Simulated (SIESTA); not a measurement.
P2Ru under changes of volume

One of the cells (14.713 Å³/atom); the others are scaled copies at fixed shape and fractional positions:

```
CELL_PARAMETERS angstrom
5.15079 0.00000 0.00000
0.00000 5.93052 0.00000
0.00000 0.00000 2.88991
ATOMIC_POSITIONS crystal
Ru 0.50000 0.50000 0.50000
Ru 0.00000 0.00000 0.00000
P 0.33830 0.87270 0.50000
P 0.66170 0.12730 0.50000
P 0.83830 0.62730 0.00000
P 0.16170 0.37270 0.00000
```

| Quantity | Value |
| --- | --- |
| Program | SIESTA 5.4.2 |
| Functional | PBE |
| Potentials or basis | PseudoDojo 0.4 standard (PBE files) |
| Basis | DZP (energy shift 0.003 Ry; two zetas on semicore shells) |
| Grid cutoff | 800 Ry |
| Energy shift | 0.003 Ry |
| k mesh | 5 × 5 × 9 |
| Occupations | fermi-dirac, width 0.05 eV |
| Spin | no spin polarisation |

| volume (Å³/atom) | energy over the lowest point (meV/atom) | pressure (GPa) | gap on the mesh (eV) | largest force (eV/Å) |
| --- | --- | --- | --- | --- |
| 13.559 | 88.90 | 22.7 | 0.66 | 0.381 |
| 13.847 | 53.30 | 16.9 | 0.66 | 0.308 |
| 14.136 | 27.59 | 11.8 | 0.66 | 0.242 |
| 14.713 | ? | ? | ? | ? |
| 15.001 | 0.00 | -0.8 | 0.64 | 0.074 |
| 15.290 | 4.59 | -4.2 | 0.62 | 0.053 |

Problem. What does the run at 14.713 Å³/atom give?

Solution. Energy over the lowest point 1.78 meV/atom; pressure 2.9 GPa; gap on the mesh 0.65 eV; largest force 0.120 eV/Å.

Worked out: A Birch-Murnaghan fit of order 3 (a polynomial in V^(-2/3)) to the other rows has its minimum at 14.93 Å³/atom with B0 = V·E''(V) = 188 GPa and B' = 4.7 at fixed shape and positions, which overstates the stiffness. It gives 1.81 meV/atom at 14.713 Å³/atom, against the run's 1.78, and -dE/dV = 2.9 GPa, against 2.9. A parabola through the other rows of the gap, of slope -0.5 eV per unit of ln V there, gives 0.65 eV, against the run's 0.65.

Energies are extrapolated to zero smearing.

Caveats: an odd mesh through Γ misses points on the zone boundary, where band edges often lie; the basis of atomic orbitals isn't converged, which shifts pressures, moduli and gaps. Spin-orbit coupling on Ru is left out.

Cost: 6 timed runs behind this (PBE single point; inputs of 6 atoms) needed 3.5 to 3.9 min of wall time each (median 3.8 min), on one thread of Intel Xeon Platinum 8259CL (Skylake/Cascade Lake). Launch command of the longest: `siesta < P2Ru.fdf > P2Ru.out 2>&1`. The hosts were shared, so the times are rough.
